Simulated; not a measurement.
# Ba3Sn5, one structure, two calculations

Cell: a computed structure from the Materials Project (it need not be an observed phase).

```cif
data_Ba3Sn5
_symmetry_space_group_name_H-M 'Cmcm'
_symmetry_Int_Tables_number 63
_cell_length_a 11.1587
_cell_length_b 9.1509
_cell_length_c 11.2560
_cell_angle_alpha 90.000
_cell_angle_beta 90.000
_cell_angle_gamma 90.000
loop_
_atom_site_label
_atom_site_type_symbol
_atom_site_symmetry_multiplicity
_atom_site_Wyckoff_symbol
_atom_site_fract_x
_atom_site_fract_y
_atom_site_fract_z
Ba1 Ba 8 e 0.7068 0.0000 0.5000
Ba5 Ba 4 c 0.5000 0.3506 0.7500
Sn7 Sn 8 f 0.5000 0.3025 0.4378
Sn11 Sn 8 g 0.3092 0.7139 0.7500
Sn13 Sn 4 c 0.5000 0.0535 0.2500
```

One atom of each set is listed; the run and its k-mesh use a cell of 16 atoms with edges of 7.22, 7.22, 11.26 Å.

First run. The numbers come from a DFT calculation (PBE, plane waves and PAW, scalar-relativistic, 420 eV cutoff, Γ-centred 5×5×3 k-points, Fermi–Dirac smearing 0.05 eV).

| site | V_zz (10²¹ V/m²) | η |
| --- | --- | --- |
| Ba1 | 1.57 | 0.52 |
| Ba5 | 1.79 | 0.31 |
| Sn7 | -10.41 | 0.81 |
| Sn11 | -3.91 | 0.34 |
| Sn13 | -5.30 | 0.02 |

Second run. The same atoms and settings, except that the functional is r2SCAN and the cutoff is 500 eV.

Problem. What does the second run give?

Solution. 

```json
{"site": "Ba1", "V_zz": "1.92", "η": "0.36", "change of V_zz": "+0.35"}
{"site": "Ba5", "V_zz": "2.13", "η": "0.21", "change of V_zz": "+0.34"}
{"site": "Sn7", "V_zz": "-11.53", "η": "0.68", "change of V_zz": "-1.12"}
{"site": "Sn11", "V_zz": "-4.70", "η": "0.08", "change of V_zz": "-0.79"}
{"site": "Sn13", "V_zz": "-6.20", "η": "0.14", "change of V_zz": "-0.90"}
```

The largest change of V_zz is on Sn7, from -10.41 to -11.53. In per cent, |V_zz| changes by +11 to +20 on Sn (all sites that start above 2). Where |V_zz| stays above 0.1, η moves most on Sn11, from 0.34 to 0.08. Isomer shifts (Sn against SnO₂, from the density at the nucleus and a line fitted to measured compounds for each functional; the lines scatter by about 0.1 mm/s, so smaller changes between functionals mean little): Sn7 2.25 → 2.22 mm/s; Sn11 2.24 → 2.21 mm/s; Sn13 2.32 → 2.31 mm/s.

The run finds no gap above 0.1 eV (a metal, or nearly one), so the gradients can move by 10 % or more with the k-mesh. Without spin–orbit coupling (the program notes it for Ba and Sn) the gradients can shift by some per cent, and by up to a factor of two, as the program warns.
For the first run: The largest force is 0.3 eV/Å, so the atoms aren't at the calculated equilibrium and relaxing them would move these values.
For the second run: With these PAW files V_zz is typically within 2 to 3 % of all-electron values, but misses above 10 % occur on Sn.

Timing: of two timed runs behind this (inputs of 16 atoms), the shorter took 1.8 min of wall time and the longer 3.6 min, on one thread of Arm Neoverse V2. Launch command: `dft run input.yaml --threads 1 --pin off --max-ram 3072MiB --backend cpu --events-out ev --progress --plain --runs-dir out`. The hosts were shared, so the times are rough. The program was a development build.
